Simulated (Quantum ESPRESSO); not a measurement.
HfB:

```
Hf B
1.0
     0.00000    2.31000    2.31000
     2.31000    0.00000    2.31000
     2.31000    2.31000    0.00000
Hf B
1 1
Cartesian
  2.3526 2.4713 2.1590
  2.2674 2.1487 0.1510
```

- Program: Quantum ESPRESSO 7.5
- Task: relaxation of the atoms
- Functional: RPBE
- Dispersion: D2
- Potentials or basis: JTH 2.0 LDA
- Cutoff: 490 eV
- Density cutoff: 2939 eV
- k mesh: 8 × 8 × 8
- Occupations: gaussian, width 0.1 eV
- Spin: no spin polarisation

At the start: volume 12.33 Å³/atom.

**Question.** Where does the relaxation end?

**Answer.** Over 6 steps the energy falls by 606.6 meV/atom; space group Fm-3m (No. 225, to 0.05 Å).

The path:
```csv
step,energy change (eV),largest force (eV/Å)
1,0.0000,5.6396
2,-0.9471,2.5481
3,-1.2092,0.2919
4,-1.2131,0.0511
5,-1.2132,0.0213
6,-1.2132,0.0089
```

Final structure:
```
Hf B
1.0
     0.00000    2.31000    2.31000
     2.31000    0.00000    2.31000
     2.31000    2.31000    0.00000
Hf B
1 1
Direct
  0.49993 0.50016 0.49997
  0.00007 0.99984 0.00003
```

Caveat: D2 keeps the scale fitted for PBE; the potentials were made for another functional, which shifts forces and pressure; the cutoff is low for these files, which shifts pressure and relaxed volume; pairwise dispersion overbinds metals, which lowers pressure and volume.

Timing: the RPBE+D2 relaxation behind this (2 atoms in its input) took 3.1 min on one thread of Intel Xeon Platinum 8488C (Sapphire Rapids). The command was `OMP_NUM_THREADS=1 pw.x -in pw.in > pw.out`. The host was shared with other jobs, which can slow a run.
